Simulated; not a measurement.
**Bi₁₂PbO₂₀: Quadrupolar parameters**

The cell is a refined structure from the COD, its atoms then relaxed with PBE in this cell.

```yaml
crystal:
  lattice:
    - [-5.14600, 5.14600, 5.14600]
    - [5.14600, -5.14600, 5.14600]
    - [5.14600, 5.14600, -5.14600]
  atoms:
    - { symbol: Bi, position: [0.33553, 0.19022, 0.49704] }
    - { symbol: Bi, position: [0.69317, 0.83848, 0.50296] }
    - { symbol: Bi, position: [0.66447, 0.16152, 0.85469] }
    - { symbol: Bi, position: [0.30683, 0.80978, 0.14531] }
    - { symbol: Bi, position: [0.49704, 0.33553, 0.19022] }
    - { symbol: Bi, position: [0.50296, 0.69317, 0.83848] }
    - { symbol: Bi, position: [0.85469, 0.66447, 0.16152] }
    - { symbol: Bi, position: [0.14531, 0.30683, 0.80978] }
    - { symbol: Bi, position: [0.19022, 0.49704, 0.33553] }
    - { symbol: Bi, position: [0.83848, 0.50296, 0.69317] }
    - { symbol: Bi, position: [0.16152, 0.85469, 0.66447] }
    - { symbol: Bi, position: [0.80978, 0.14531, 0.30683] }
    - { symbol: Pb, position: [0.00000, 0.00000, 0.00000] }
    - { symbol: O, position: [0.37330, 0.37330, 0.37330] }
    - { symbol: O, position: [0.00000, 0.00000, 0.62670] }
    - { symbol: O, position: [0.62670, 0.00000, 0.00000] }
    - { symbol: O, position: [0.00000, 0.62670, 0.00000] }
    - { symbol: O, position: [0.73753, 0.62383, 0.38016] }
    - { symbol: O, position: [0.24367, 0.35737, 0.61984] }
    - { symbol: O, position: [0.26247, 0.64263, 0.88629] }
    - { symbol: O, position: [0.75633, 0.37617, 0.11371] }
    - { symbol: O, position: [0.38016, 0.73753, 0.62383] }
    - { symbol: O, position: [0.61984, 0.24367, 0.35737] }
    - { symbol: O, position: [0.88629, 0.26247, 0.64263] }
    - { symbol: O, position: [0.11371, 0.75633, 0.37617] }
    - { symbol: O, position: [0.62383, 0.38016, 0.73753] }
    - { symbol: O, position: [0.35737, 0.61984, 0.24367] }
    - { symbol: O, position: [0.64263, 0.88629, 0.26247] }
    - { symbol: O, position: [0.37617, 0.11371, 0.75633] }
    - { symbol: O, position: [0.76546, 0.76546, 0.76546] }
    - { symbol: O, position: [0.00000, 0.00000, 0.23454] }
    - { symbol: O, position: [0.23454, 0.00000, 0.00000] }
    - { symbol: O, position: [0.00000, 0.23454, 0.00000] }
```

Sites (sets of like atoms) are named by element and the number of their first atom in this list.

All values are calculated (DFT, PBE, plane waves and PAW, scalar-relativistic, 420 eV cutoff, Γ-centred 3×3×3 k-points, Fermi–Dirac smearing 0.02 eV), not measured.

C_Q = eQV_zz/h, which is 24.18 MHz for Q = 1 b and V_zz = 10²¹ V/m²; η = (V_xx − V_yy)/V_zz. Directions are in the Cartesian axes of the cell vectors above, for the atom listed; none is given where the gradient is under 0.02 or η is above 0.95.

```json
{"site": "Bi", "first atom": "1", "first shell": "5 O at 2.10–2.57 Å", "V_zz (10²¹ V/m²)": "-50.1", "η": "0.24", "direction of V_zz (x, y, z)": "0.95 -0.26 0.20"}
{"site": "Pb", "first atom": "13", "first shell": "4 O at 2.09 Å; also 4 O at 3.33 Å", "V_zz (10²¹ V/m²)": "0.00", "η": "–", "direction of V_zz (x, y, z)": "–"}
{"site": "O14", "first atom": "14", "first shell": "3 Bi at 2.25 Å; also 1 Pb at 3.33 Å", "V_zz (10²¹ V/m²)": "-6.34", "η": "0.00", "direction of V_zz (x, y, z)": "0.58 0.58 0.58"}
{"site": "O18", "first atom": "18", "first shell": "3 Bi at 2.10–2.57 Å; also 2 Bi at 3.15–3.28 Å", "V_zz (10²¹ V/m²)": "5.85", "η": "0.86", "direction of V_zz (x, y, z)": "0.94 -0.19 0.28"}
{"site": "O30", "first atom": "30", "first shell": "1 Pb at 2.09 Å; also 3 Bi at 2.57 Å", "V_zz (10²¹ V/m²)": "10.27", "η": "0.00", "direction of V_zz (x, y, z)": "0.58 0.58 0.58"}
```

An axis of threefold or higher order runs through O14 and O30, so V_zz lies along it and η is zero. Pb sits on a cubic site, where every gradient vanishes. At Bi V_zz points towards the open side of its shell (within 10°).

Spin–orbit coupling is left out, which by the program's warning shifts gradients at and beside heavy atoms such as Bi by some per cent, and by up to a factor of two. The database positions were far from equilibrium, so the relaxed structure may not be the compound's real one.

Run time: the run behind this (33 atoms in its input) took 8 min of wall time on one thread of Arm Neoverse V1, with a peak memory of 1.2 GiB. The command was `dft run input.yaml --threads 1 --pin off --max-ram 3072MiB --backend cpu --events-out ev --progress --plain --runs-dir out`. The host was shared, so the time is rough. The program was a development build.
